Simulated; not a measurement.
# Ti2FeS4 (Heideite) (C2/m): a series of runs

One crystal, Ti2FeS4 (Heideite), is run at these levels: PBE; tasks: single point.

Everything below comes from runs of the program. Logs are shortened: lines on timing, memory, paths and dates and some standing lists are left out, and cuts for length are marked.

**1. The crystal as given**

Symmetry: C2/m, No. 12, monoclinic system. The conventional cell has a = 13.340 Å, b = 3.437 Å, c = 5.953 Å, α = 90.00°, β = 116.40°, γ = 90.00°. Around Fe (site symmetry 2/m) lie 6 S at 2.48 to 2.49 Å. Around Ti (site symmetry m) lie 6 S at 2.48 Å. Around S (site symmetry m) lie 3 Ti at 2.48 Å and 1 Fe at 2.49 Å. S (site symmetry m) has 3 Ti at 2.48 Å and 2 Fe at 2.48 Å as nearest neighbours.

**2. Single point, PBE**

input.yaml

```yaml
crystal:
  lattice:
    - [6.6697945058, -1.7185, 0.0]
    - [6.6697945058, 1.7185, 0.0]
    - [-2.6473131945, 0.0, 5.3319735418]
  atoms:
    - { symbol: Fe, position: [0.0, 0.0, 0.0] }
    - { symbol: Ti, position: [0.75, 0.75, 0.75] }
    - { symbol: Ti, position: [0.25, 0.25, 0.25] }
    - { symbol: S, position: [0.125, 0.125, 0.45833] }
    - { symbol: S, position: [0.875, 0.875, 0.54167] }
    - { symbol: S, position: [0.625, 0.625, 0.95833] }
    - { symbol: S, position: [0.375, 0.375, 0.04167] }
hamiltonian:
  xc: pbe
  pseudopotentials: { kind: paw }
kpoints:
  mp_grid: { grid: [8, 8, 5] }
scf:
  occupations: { method: fermi_dirac, width: 0.05 }
output:
  forces: true
  stress: true
  eigenvalues: true
```

Potentials or basis: built-in PAW.

Run with:

```console
$ dft run input.yaml --threads 4 --pin off --max-ram 11264MiB --backend cpu --events-out ev --progress --plain --runs-dir out
```

The program printed:

```text
Warning: RAYON_NUM_THREADS=4 ignored (pool sized by the plan → 4); use --threads N
basis.fft_grid_basis auto: the FFT boxes are laid along the combinations [[1, -1, 0], [0, 1, 0], [0, 0, 1]] of the cell's own vectors, 3.437, 6.888 and 5.953 Å long. The dense box has 24×48×40 points. Along the cell's own vectors, as sized, it would have 48×48×40, 2.00 times as many. Of the 4 symmetry operations that the crystal satisfies within crystal.symmetry.tolerance (time reversal apart; of a slab, those that keep its plane) the dense box along the cell's own vectors carries 4, and the one as laid loses 2 of those. basis.fft_grid_basis: typed keeps the cell's own vectors: state it where this run's energies or levels are differenced outside the engine with another run's, or held beside a run that keeps those vectors.
Engine: dft, x86_64-unknown-linux-gnu
Pseudopotentials: kind: paw
Pseudopotential: Fe, paw, valence charge 16, recommended cutoff 420 eV (normal), Fe.paw
Pseudopotential: Ti, paw, valence charge 12, recommended cutoff 420 eV (normal), Ti.paw
Pseudopotential: S, paw, valence charge 6, recommended cutoff 420 eV (normal), S.paw
Functional definition: PBE
  parameter kappa = 0.804
  parameter beta = 0.06672455060314922
  exchange = pbe_x(kappa = kappa, mu = beta*pi^2/3)
  correlation = pbe_c(beta = beta)
Crystal: 7 atoms, lattice volume = 122.231 Å³
Basis set: ecut = 420 eV, 2359 PW (Γ), FFT grids on a1−a2, a2, a3, exchange–correlation on 48×96×80 points (8 copies of the dense FFT grid, shifted against one another)
Bands: 39, of which v1, the nominal top of the filled ones, is band 32 counted from 1 (31 counted from 0)
Symmetry: 4 space group operations
Space group: C2/m (ITA 12), of the structure as read, at distance tolerance 5.0e-5 Å
k-points: 93 of 320
Non-local potential: Fe, projectors of the file, l = 0: 3, l = 1: 2, l = 2: 3, l = 3: 1
Non-local potential: Ti, projectors of the file, l = 0: 3, l = 1: 2, l = 2: 3, l = 3: 1
Non-local potential: S, projectors of the file, l = 0: 2, l = 1: 2, l = 2: 2
PAW form: soft (Blöchl's): semilocal exchange-correlation on the pseudo side does not see the compensation charge
PAW one-centre angular grid: Fe, 590 points (default); XC on 64 Gauss nodes
PAW one-centre angular grid: Ti, 590 points (default); XC on 64 Gauss nodes
PAW one-centre angular grid: S, 110 points (default); XC on 64 Gauss nodes
Initial density: superposition of atomic densities (neutral atoms: chi_scale 0, normalization atom), corrected by the library's trained network
Initial wavefunctions: pseudopotential atomic-orbital guess
Functional: x = pbe(κ = 0.804, μ = 0.2195149727645171), c = pbe(β = 0.06672455060314922)
SCF iter   1: F=—  HF=-13095.305745 eV  |F-HF|=—  |Δ(HF+E_count)|=         —  Δρ=5.47e-3  dr2=2.37e-2  ethr=1.77e-3  ⟨swp⟩=6.0  Hψ=13415  notcnv=0
preconditioner: auto → LDOS  [metal: Δε(μ)=0.003 eV  Ē_g=6.094 eV  σ=0.050 eV  W_gap=0.02  n_scr=38 (ndim 8)  ℏωp=21.2 eV  f_vac=0.014  D(μ)=6.85/eV (n_scr^D=64)  β→1.0]
SCF iter   2: F=—  HF=-13095.310128 eV  |F-HF|=—  |Δ(HF+E_count)|=   4.38e-3  Δρ=8.67e-3  dr2=3.61e-2  ethr=3.70e-5  ⟨swp⟩=2.0  Hψ=7915  notcnv=0
SCF iter   3: F=—  HF=-13095.303761 eV  |F-HF|=—  |Δ(HF+E_count)|=   6.37e-3  Δρ=2.59e-3  dr2=5.30e-3  ethr=3.70e-5  ⟨swp⟩=2.0  Hψ=4267  notcnv=0
SCF iter   4: F=—  HF=-13095.303385 eV  |F-HF|=—  |Δ(HF+E_count)|=   3.76e-4  Δρ=1.46e-3  dr2=1.24e-3  ethr=8.29e-6  ⟨swp⟩=1.8  Hψ=3792  notcnv=0
SCF iter   5: F=—  HF=-13095.303273 eV  |F-HF|=—  |Δ(HF+E_count)|=   1.12e-4  Δρ=8.12e-4  dr2=6.68e-4  ethr=1.93e-6  ⟨swp⟩=1.9  Hψ=3802  notcnv=0
SCF iter   6: F=—  HF=-13095.303218 eV  |F-HF|=—  |Δ(HF+E_count)|=   5.49e-5  Δρ=1.97e-4  dr2=2.71e-5  ethr=1.04e-6  ⟨swp⟩=1.0  Hψ=3630  notcnv=0
SCF iter   7: F=—  HF=-13095.303273 eV  |F-HF|=—  |Δ(HF+E_count)|=   5.54e-5  Δρ=4.90e-5  dr2=2.21e-6  ethr=4.24e-8  ⟨swp⟩=1.5  Hψ=3694  notcnv=0
SCF iter   8: F=—  HF=-13095.303273 eV  |F-HF|=—  |Δ(HF+E_count)|=   2.20e-7  Δρ=1.43e-5  dr2=1.47e-7  ethr=3.45e-9  ⟨swp⟩=2.0  Hψ=4667  notcnv=0
SCF iter   9: F=-13095.303273 eV  HF=-13095.303273 eV  |F-HF|=5.82e-10  |Δ(HF+E_count)|=   3.47e-8  Δρ=3.66e-6  dr2=8.98e-9  ethr=1.56e-10  ⟨swp⟩=4.0  Hψ=11352  notcnv=0
SCF 1 converged in 9 iterations: F = -13095.303273 eV  dr2 = 8.98e-9
SCF converged after 9 iterations
Free energy (F): -13095.303273 eV
Harris-Foulkes:  -13095.303273 eV  (|F-HF|=5.82e-10)
Internal energy: -13095.245000 eV  (E = F + TS)
E sigma→0 (E₀):  -13095.274137 eV
Entropy (-TS):   -0.058273 eV (-8.325 meV/atom)
Fermi energy:    9.844471 eV
--- Per-component energies (eV) ---
  E_band       = -698.558920
  E_kinetic    = 1317.784838
  E_local      = -5900.549937  (includes V_loc(G=0)·N_el)
  E_nonlocal   = 349.259364
  E_hartree    = 2469.577660
  E_xc         = -699.987668
  E_vxc        = -743.970060  (∫ρ·V_xc dr)
  E_paw        = -5862.523443  (= ΣΔE_a)
  E_vpaw       = -660.239972  (= ΣTr[D̂ρ^β])
  E_aug_tail   = 0.001142  (compensation charges beyond the density's cutoff)
  E_ewald      = -4768.806955
  E_smearing   = -0.058273  (= −TS)
  E_closure    = -0.000000  (closes the sum)
  Σ components = -13095.303273   (vs F -13095.303273, Δ=0.00e0)
--- Forces (eV/Å), atoms counted from 1 ---
  atom   1  Fe     0.00000000     0.00000000     0.00000000
  atom   2  Ti     0.07036025     0.00000000    -0.54488707
  atom   3  Ti    -0.07036025    -0.00000000     0.54488707
  atom   4  S      0.13817019     0.00000000    -0.64003659
  atom   5  S     -0.13817019    -0.00000000     0.64003659
  atom   6  S     -0.81749934    -0.00000000     0.13404196
  atom   7  S      0.81749934     0.00000000    -0.13404196
  max |Σ_I F_I| component: 2.22e-16 eV/Å
--- Stress (GPa, compression-positive) ---
      -10.542936       0.000000      -1.847976
        0.000000      -7.387923       0.000000
       -1.847971       0.000000      -9.470048
  P = ⅓ Tr σ = -9.1336 GPa (-91.336 kbar)
--- Band table (eV; the first three rows and the last of 93) ---
  k-point 0: bands = ["-76.6885", "-47.7741", "-47.7634", "-42.9561", "-42.7201", "-42.6817", "-24.1211", "-24.0265", "-24.0052", "-23.9994", "-23.9880", "-23.9658", "-4.7003", "-3.4272", "-2.9106", "-2.8346", "3.1654", "3.8161", "4.4948", "6.0240", "6.1405", "6.1768", "6.4552", "7.0763", "7.4425", "8.3472", "8.4505", "8.9473", "8.9755", "9.1557", "9.2623", "9.3306", "9.7363", "9.9112", "10.5366", "10.6123", "11.0053", "11.2462", "11.5775"]
  k-point 1: bands = ["-76.6885", "-47.7731", "-47.7644", "-42.9561", "-42.7201", "-42.6817", "-24.1101", "-24.0239", "-24.0159", "-24.0020", "-23.9864", "-23.9680", "-4.5769", "-3.4359", "-3.0322", "-2.9425", "3.3699", "4.1195", "4.7013", "5.9510", "6.1620", "6.2891", "6.5647", "6.7071", "7.5048", "7.8390", "8.0312", "8.4408", "8.5265", "9.3011", "9.4934", "9.5615", "9.6701", "10.2066", "10.5390", "10.6874", "11.0589", "11.3139", "11.4225"]
  k-point 2: bands = ["-76.6885", "-47.7704", "-47.7671", "-42.9561", "-42.7201", "-42.6817", "-24.0810", "-24.0449", "-24.0171", "-24.0088", "-23.9810", "-23.9738", "-4.2763", "-3.5076", "-3.3877", "-2.9928", "3.7991", "4.8538", "5.1618", "5.7310", "6.0185", "6.1474", "6.5462", "6.8030", "6.8072", "7.3445", "7.6279", "7.8515", "8.4352", "9.4045", "9.4417", "9.6929", "9.8339", "10.2176", "10.4525", "10.9672", "11.0289", "11.3086", "11.3598"]
  k-point 92: bands = ["-76.6885", "-47.7704", "-47.7671", "-42.9561", "-42.7201", "-42.6817", "-24.0810", "-24.0449", "-24.0171", "-24.0088", "-23.9811", "-23.9737", "-4.1129", "-3.8804", "-3.2188", "-2.9516", "4.1759", "4.5737", "5.0812", "5.3935", "6.1224", "6.2200", "6.2442", "6.5854", "6.8735", "7.4697", "7.8761", "8.1720", "8.5056", "9.3734", "9.4006", "9.6508", "10.0638", "10.2252", "10.9166", "10.9716", "11.1648", "11.2795", "11.5375"]
```

Wall time 11 s (4 threads of Intel Xeon Platinum 8175M at 2.50GHz (Skylake/Cascade Lake), shared host); peak memory 0.75 GiB.

What came out:

| Property | Result |
| --- | --- |
| Free energy | -13095.3033 eV |
| Pressure | -9.1 GPa |
| Largest force | 0.828 eV/Å |
| Band gap on the k mesh | none (metal or under the smearing width) |

Forces on the atoms (eV/Å):
```
Fe   0.000  0.000  0.000
Ti   0.070  0.000 -0.545
Ti  -0.070  0.000  0.545
S    0.138  0.000 -0.640
S   -0.138  0.000  0.640
S   -0.817  0.000  0.134
S    0.817  0.000 -0.134
```

Stress tensor (GPa, compression positive):
```
-10.54   0.00  -1.85
  0.00  -7.39   0.00
 -1.85   0.00  -9.47
```

Caveat: the cell's inner coordinates are idealised or old, which leaves forces on the atoms; the run has no spin polarisation. Spin polarisation is off, so any magnetic state and its effect on volume and gap are missing.

[end of part 1 of 2]
